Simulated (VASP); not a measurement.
Wanted: the native input for a VASP 6.6.1 run.

```
Task                   : relaxation of cell and atoms
Functional             : RPBE
Potentials or basis    : VASP PAW PBE potentials, release 64 (Te, Pd)
Cutoff                 : 600 eV
k mesh                 : 8 × 8 × 5
Occupations            : fermi-dirac, width 0.05 eV
Spin                   : no spin polarisation
Further INCAR settings : ALGO = Normal; EDIFF = 1e-06; IBRION = 2; EDIFFG = -0.02; NSW = 60; ISIF = 3
```

The structure of Te2Pd (Merenskyite) lies in POSCAR:

```
Te2Pd
1.0
    4.0365000000      0.0000000000      0.0000000000
   -2.0182500000      3.4957115424      0.0000000000
    0.0000000000      0.0000000000      5.1262000000
Te Pd
2 1
Direct
    0.6666666667      0.3333333333      0.7500000000
    0.3333333333      0.6666666667      0.2500000000
    0.0000000000      0.0000000000      0.0000000000
```

These files were run (other wordings do the same):

INCAR

```
PREC = Accurate
ENCUT = 600
EDIFF = 1E-6
ISMEAR = -1
SIGMA = 0.05
LREAL = F
LASPH = T
NELM = 60
ALGO = Normal
ISIF = 3
LWAVE = F
LCHARG = F
GGA = RP
IBRION = 2
NSW = 60
EDIFFG = -0.02
```

KPOINTS

```
Automatic mesh
0
Gamma
  8 8 5
```

Potentials or basis: VASP PAW PBE potentials, release 64 (Te, Pd).

Run with:

```console
$ cat potpaw_PBE.64/Te/POTCAR potpaw_PBE.64/Pd/POTCAR > POTCAR
$ mpirun -np 1 vasp_std > vasp.out
```

It gave:

* Relaxed volume: 26.21 Å³/atom
* Relaxed cell: a = 4.135 Å, b = 4.135 Å, c = 5.311 Å, α = 90.00°, β = 90.00°, γ = 120.00°
* Space group after relaxing (to 0.05 Å): P-3m1 (No. 164)
* Energy gained by relaxing: 64.0 meV/atom
* Ionic steps: 9
* Pressure after relaxing: 0.0 GPa
* Largest force after relaxing: 0.012 eV/Å
* Band gap on the k mesh: none (metal or under the smearing width)

Caveat: the PAW data sets were made with another functional, which shifts forces and pressure a little.

Wall time 2.2 min on 1 thread of Intel(R) Xeon(R) Platinum 8488C (Sapphire Rapids), with other jobs on the host, peak memory 0.24 GiB.
